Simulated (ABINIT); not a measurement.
Here is an ABINIT 10.8.3 (patched build) calculation.

run.abi

```
ndtset 2

pp_dirpath "./"
pseudos "Se.GGA_PBE-JTH.xml, Mg.GGA_PBE-JTH.xml"

acell 3*1.0
rprim
     7.9774168772     0.0000000000     0.0000000000
    -3.9887084387     6.9086456723     0.0000000000
     0.0000000000     0.0000000000    12.8817297676
ntypat 2
znucl 34 12
natom 4
typat 1 1 2 2
xred
     0.3333333333     0.6666666667     0.3766877600
     0.6666666667     0.3333333333     0.8766877600
     0.3333333333     0.6666666667     0.9983122400
     0.6666666667     0.3333333333     0.4983122400

ecut 19.0
pawecutdg 38.0
pawxcdev 0

ixc -116133

occopt 3
tsmear 0.05 eV

nstep 100

iomode 3
prtwf 0
prteig 0
prtebands 0
enunit 1
prtden1 1

kptopt1 1
ngkpt1 7 7 4
nshiftk1 1
shiftk1 0.0 0.0 0.0
nband1 20
tolvrs1 1.0e-9

iscf2 -2
getden2 1
nband2 26
nbdbuf2 4
tolwfr2 1.0e-11
kptopt2 -7
ndivsm2 6
prteig2 1
prtvol2 -3
kptbounds2
     0.0000000000     0.0000000000     0.0000000000
     0.5000000000     0.0000000000     0.0000000000
     0.3333333333     0.3333333333     0.0000000000
     0.0000000000     0.0000000000     0.0000000000
     0.0000000000     0.0000000000     0.5000000000
     0.5000000000     0.0000000000     0.5000000000
     0.3333333333     0.3333333333     0.5000000000
     0.0000000000     0.0000000000     0.5000000000
```

Potentials or basis: JTH PAW PBE v2.0.

The run is started by

```sh
$ abinit run.abi > log 2>&1
```

Task: What does it give for the band gap on the k mesh?

Result: 2.52 eV, direct.

Task: Estimate the band gap along the path.

Result: 2.52 eV, direct.

Forces in eV/Å, atoms in the order of the input:
```
Se   0.000  0.000  0.020
Se   0.000  0.000  0.020
Mg   0.000  0.000 -0.020
Mg   0.000  0.000 -0.020
```

Caveat: the PAW data sets were made with another functional, which shifts forces and pressure a little.

The PBEsol band structure behind this (4 atoms in its input) took 2.1 min on one thread of Arm Neoverse V2. The host was shared with other jobs, which can slow a run.
